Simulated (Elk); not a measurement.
# S L2,3-edge absorption of ErS

```
Er S
1.0
     0.00000    2.71863    2.71863
     2.71863    0.00000    2.71863
     2.71863    2.71863    0.00000
Er S
1 1
Cartesian
  0.0000 0.0000 0.0000
  2.7186 2.7186 2.7186
```

Atoms are numbered in the order listed.

Structure from Materials Project entry mp-1623 (possibly hypothetical), not relaxed further.

Semilocal functionals without a Hubbard term describe localised f shells poorly; where the shell is localised, the real material differs.

Runs of this kind can end on a higher state of the open shell or of the magnetic order, so this needn't be the ground state of the method.

The calculation used Elk 11.2.3 with local patches, DFT, PBE, all-electron APW+lo, Dirac cores, scalar-relativistic bands with second-variational spin-orbit coupling.

Sampling and basis: a Γ-centred 9×9×9 k mesh, Fermi–Dirac smearing of 0.272 eV, R·Kmax = 8 on the mean sphere radius, lmax = 10, spin-polarised from start moments Er1 up, magnetisation along z, ending with a spin moment of 2.10 μB in the cell; Elk's stock basis has no local orbital for empty d or f shells, so empty levels can lie too high; no run of a second program bears this one out, and levels, gaps and moments can depend on Elk's basis and start; Elk's second-variational spin–orbit coupling lacks p1/2 local orbitals, so p splittings of heavy atoms come out low, by 10 to 20 %.

The S 2p shell is put among the bands by a local orbital, and Im ε is summed over dipole transitions between independent particles: no core hole and no many-body shifts, Lorentzian width 0.27 eV, then smoothed by a Gaussian of σ = 0.45 eV. The mean is that of the xx, yy and zz components. Energies count from the threshold (the core level to the lowest empty state), 151 eV on the Kohn–Sham scale; measured edges lie higher. Transitions from the deeper spin–orbit partner start 1.3 eV higher, and overlap the range shown. Heights depend on the basis, and the smearing of the occupations adds weight just under the threshold. Peak positions grow less certain, by 1 to 2 eV, past some 12 eV over an onset, and fine ripples come from the finite k mesh.

Intensity scaled to 100 at the maximum of the mean:

```csv
E − threshold (eV),mean
-1.4,5
-0.8,6
-0.2,9
0.4,14
1.0,20
1.6,30
2.2,41
2.8,55
3.3,72
3.9,84
4.5,91
5.1,89
5.7,85
6.3,79
6.9,67
7.5,57
8.1,48
8.7,45
9.3,48
9.9,54
10.5,56
11.1,54
11.6,51
12.2,52
12.8,65
13.4,82
14.0,97
14.6,98
15.2,85
15.8,75
16.4,69
17.0,63
17.6,62
```

Problem. List the distinct peaks of the mean spectrum (prominence of 5 units or more within this range), on the full energy grid.

Solution. 4.7 eV (91), 10.3 eV (56), 14.4 eV (100).

The Elk run behind this (2 atoms in its input) took 21 min on one thread of Arm Neoverse N1. The command was `OMP_NUM_THREADS=1 elk`. The host was shared with other jobs, which can slow a run.
